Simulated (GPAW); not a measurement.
# HfS2 (P-3m1) in GPAW: notebook, part 2 of 2

GPAW 26.7.0. Earlier steps stand in the parts before.

## 3. Single point, PBEsol0

The input, run.py:

```python
from ase import Atoms
from ase.dft.bandgap import bandgap
from ase.io import write
from gpaw import GPAW, PW

atoms = Atoms(['Hf', 'S', 'S'],
              cell=[[3.63966418, 0.0, 0.0],
                    [-1.81983209, 3.1520416411, 0.0],
                    [0.0, 0.0, 6.05556247]],
              scaled_positions=[[0.0, 0.0, 0.0],
                                [0.3333333333, 0.6666666667, 0.23604795],
                                [0.6666666667, 0.3333333333, 0.76395205]],
              pbc=True)

calc = GPAW(mode=PW(450),
            xc={'name': '0.75_GGA_X_PBE_SOL+1.0_GGA_C_PBE_SOL', 'fraction': 0.25, 'omega': 0.0, 'backend': 'pw'},
            kpts={'size': (4, 4, 2), 'gamma': True},
            occupations={'name': 'fermi-dirac', 'width': 0.05},
            nbands=19,
            convergence={'density': 1e-05, 'energy': 1e-05},
            maxiter=60,
            txt='gpaw.txt')
atoms.calc = calc
energy = atoms.get_potential_energy()
forces = atoms.get_forces()
calc.write('gs.gpw')
write('result.traj', atoms)
print(f'Energy: {energy:.6f} eV')
print('Forces (eV/A):')
print(forces.round(4))
print('Fermi level:', round(calc.get_fermi_level(), 4), 'eV')
print(f'Gap: {bandgap(calc)[0]:.4f} eV, direct: {bandgap(calc, direct=True)[0]:.4f} eV')
```

Potentials or basis: GPAW PAW data sets (gpaw-data 1.2.1), pw.

The run is started by

```bash
OMP_NUM_THREADS=1 python run.py
```

Hardware: 1 thread of AMD EPYC 9R14 (Zen 4), shared host.

The run converged. Its results:

```
Free energy            : 92.0866 eV
Largest force          : 0.126 eV/Å
Band gap on the k mesh : 2.64 eV, indirect (least direct gap 3.58 eV)
```

Forces on the atoms (eV/Å):
```
Hf   0.000  0.000  0.000
S    0.000  0.000 -0.126
S    0.000  0.000  0.126
```

Levels at points of the mesh, in eV from the valence-band top:
| k point | band 9 | band 10 | band 11 | band 12 | band 13 | band 14 | band 15 |
| --- | --- | --- | --- | --- | --- | --- | --- |
| (0.00, 0.00, 0.00) | -3.09 | -0.03 | 0.00 | 0.00 | 3.58 | 3.58 | 4.36 |
| (0.00, 0.00, 0.50) | -3.06 | -1.76 | -0.10 | -0.10 | 3.55 | 3.55 | 4.63 |
| (0.50, 0.50, 0.00) | -2.74 | -2.63 | -1.95 | -1.40 | 2.79 | 5.81 | 5.81 |
| (0.50, 0.50, 0.50) | -2.86 | -2.53 | -1.21 | -1.01 | 2.64 | 5.79 | 5.87 |

Caveat: the k mesh is coarse (spacing up to 0.52 Å⁻¹), so the values aren't converged, least of all with exact exchange; exact exchange converges slowly with the k mesh, and this mesh is small; the PAW data sets were made with another functional, which shifts forces and pressure a little; spin-orbit coupling is left out, which moves the levels of the heavy elements.

## 4. Relaxation of cell and atoms, PBEsol+D3

The input, run.py:

```python
from ase.calculators.mixing import SumCalculator
from ase.filters import FrechetCellFilter
from ase.io import read, write
from ase.optimize import LBFGS
from dftd3.ase import DFTD3
from gpaw import GPAW, PW, setup_paths

setup_paths.insert(0, '.')

atoms = read('HfS2.cif')

calc = GPAW(mode=PW(600),
            xc='PBEsol',
            kpts={'size': (6, 6, 3), 'gamma': True},
            occupations={'name': 'fermi-dirac', 'width': 0.05},
            nbands=24,
            convergence={'density': 1e-05, 'energy': 1e-05},
            maxiter=150,
            txt='gpaw.txt')
atoms.calc = SumCalculator([calc, DFTD3(method='pbesol', damping='d3zero')])
opt = LBFGS(FrechetCellFilter(atoms), trajectory='relax.traj', logfile='-')
done = opt.run(fmax=0.05, steps=60)
calc.write('gs.gpw')
write('result.traj', atoms)
print('Converged:', done)
print('Cell:', atoms.cell.cellpar().round(4))
print('Volume:', round(atoms.get_volume(), 4))
print(atoms.get_scaled_positions().round(5))
```

The input, HfS2.cif:

```cif
data_HfS2
_cell_length_a 3.63966418
_cell_length_b 3.63966418
_cell_length_c 6.05556247
_cell_angle_alpha 90.00000000
_cell_angle_beta 90.00000000
_cell_angle_gamma 120.00000000
_space_group_name_H-M_alt 'P1'
_space_group_name_Hall 'P 1'
_space_group_IT_number 1
loop_
_space_group_symop_operation_xyz
'x,y,z'
loop_
_atom_site_label
_atom_site_type_symbol
_atom_site_symmetry_multiplicity
_atom_site_Wyckoff_symbol
_atom_site_fract_x
_atom_site_fract_y
_atom_site_fract_z
_atom_site_occupancy
Hf1 Hf 1 a 0.0000000000 0.0000000000 0.0000000000 1
S1 S 1 a 0.3333333333 0.6666666667 0.2360479500 1
S2 S 1 a 0.6666666667 0.3333333333 0.7639520500 1
```

Potentials or basis: PAW data sets generated in the run's folder for this functional, pw.

The run is started by

```bash
gpaw-setup -f PBEsol Hf S
OMP_NUM_THREADS=1 python run.py
```

Results (log left out):

| Property | Result |
| --- | --- |
| Free energy | -22.0887 eV |
| Relaxed volume | 20.92 Å³/atom |
| Relaxed cell | a = 3.581 Å, b = 3.581 Å, c = 5.651 Å, α = 90.00°, β = 90.00°, γ = 120.00° |
| Space group after relaxing (to 0.05 Å) | P-3m1 (No. 164) |
| Energy gained by relaxing | 18.5 meV/atom |
| Ionic steps | 12 |
| Pressure after relaxing | 0.0 GPa |
| Band gap on the k mesh | 0.70 eV, indirect (least direct gap 1.63 eV) |
| Dispersion energy per atom | -0.185 eV |

The path:
```
step  energy change (eV)  largest force (eV/Å)  pressure (GPa)  volume (Å³)
   1              0.0000                0.0517           -2.36        69.47
   2             -0.0048                0.1004           -1.94        69.13
   3             -0.0185                0.3192            0.27        67.27
   4             -0.0215                0.3028            0.43        66.92
   5             -0.0311                0.0867            0.30        65.60
   6             -0.0327                0.0150           -0.06        65.54
   7             -0.0356                0.0862           -0.66        65.42
   8             -0.0399                0.1753           -1.19        65.04
   9             -0.0473                0.2566           -1.57        63.95
  10             -0.0522                0.2079           -1.17        63.06
  11             -0.0553                0.0622           -0.37        62.76
  12             -0.0556                0.0006           -0.02        62.76
```

Final structure:
```cif
data_structure
_symmetry_space_group_name_H-M 'P 1'
_symmetry_Int_Tables_number 1
_cell_length_a 3.5811
_cell_length_b 3.5811
_cell_length_c 5.6506
_cell_angle_alpha 90.000
_cell_angle_beta 90.000
_cell_angle_gamma 120.000
_cell_volume 62.76
loop_
_atom_site_label
_atom_site_type_symbol
_atom_site_fract_x
_atom_site_fract_y
_atom_site_fract_z
_atom_site_occupancy
Hf1 Hf 0.00000 0.00000 0.00000 1
S1 S 0.33333 0.66667 0.25687 1
S2 S 0.66667 0.33333 0.74313 1
```

Levels at points of the mesh, in eV from the valence-band top:
```tsv
k point	band 9	band 10	band 11	band 12	band 13	band 14	band 15	band 16
(0.00, 0.00, 0.00)	-3.07	-0.26	-0.26	0.00	1.67	1.67	2.21	5.01
(0.50, 0.50, 0.00)	-2.96	-2.74	-2.49	-1.67	0.78	3.86	3.95	5.96
```

Caveat: the real-space grid changes only in steps as the cell moves; spin-orbit coupling is left out, which moves the levels of the heavy elements; an odd mesh through Γ misses points on the zone boundary, where band edges often lie.

## 5. The runs side by side

| task | level | potentials or basis | cell | k mesh | cutoff (eV) | maxiter | optimizer | fmax | max steps | mesh quality | gap on the mesh (eV) | pressure (GPa) | relaxed volume (Å³/atom) | largest force (eV/Å) |
| --- | --- | --- | --- | --- | --- | --- | --- | --- | --- | --- | --- | --- | --- | --- |
| relaxation of cell and atoms | MS2 | GPAW PAW data sets (gpaw-data 1.2.1), pw | relaxed | 6 × 6 × 3 | 600 | 150 | LBFGS | 0.02 eV/Å | 40 | not flagged | 1.50 | 0.1 | 23.81 | 0.01 |
| single point | PBEsol0 | GPAW PAW data sets (gpaw-data 1.2.1), pw | as given | 4 × 4 × 2 | 450 | 60 | - | - | - | coarse | 2.64 | - | - | 0.13 |
| relaxation of cell and atoms | PBEsol+D3 | PAW data sets generated in the run's folder for this functional, pw | relaxed | 6 × 6 × 3 | 600 | 150 | LBFGS | 0.05 eV/Å | 60 | not flagged | 0.70 | 0.0 | 20.92 | - |

Alike in all rows: no spin polarisation; smearing fermi-dirac 0.05 eV.

Caveats: some runs use coarse meshes; spin-orbit coupling is left out, which moves the levels of the heavy elements; the real-space grid changes only in steps as the cell moves (some runs); the PAW data sets were made with another functional, which shifts forces and pressure a little (some runs); an odd mesh through Γ misses points on the zone boundary, where band edges often lie (some runs); exact exchange converges slowly with the k mesh, and this mesh is small (some runs).

Total energies depend on the potentials used, so only differences within one code and one set of settings carry meaning.
